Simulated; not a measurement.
AgBr, DFT, LDA, all-electron PAW with datasets made for the crystal, scalar-relativistic, run on 1 thread of Arm Neoverse V2 on a shared host.

The cell comes from COD entry 9011682, which wasn't checked; take it as a given geometry. The listed cell was then made from it by scaling, straining or moving an atom.

Command: `dft run input.yaml --threads 1 --pin off --max-ram 3072MiB --backend cpu --events-out ev --progress --plain --runs-dir out`

```yaml
crystal:
  lattice:
    - [0.0, 2.7994685, 2.88605]
    - [2.7994685, 0.0, 2.88605]
    - [2.7994685, 2.7994685, 0.0]
  atoms:
    - { symbol: Ag, position: [0.5, 0.5, 0.5] }
    - { symbol: Br, position: [0.0, 0.0, 0.0] }
kpoints:
  mp_grid: { grid: [7, 7, 7] }
scf:
  occupations: { method: fermi_dirac, width: 0.03 }
hamiltonian:
  xc: lda
  pseudopotentials: { kind: all_electron, datasets: crystal }
output:
  forces: true
  stress: true
  eigenvalues: true
  efg: { contact_densities: true }
```

Q: How large is the problem that the program sets up?

A: 40 irreducible k-points, 427 plane waves at Γ, 13 bands.

Q: Estimate the wall time and the peak memory.

A: 4.5 s of wall time for 8 SCF iterations, with a peak of 0.46 GiB. Times on shared machines scatter by tens of per cent.
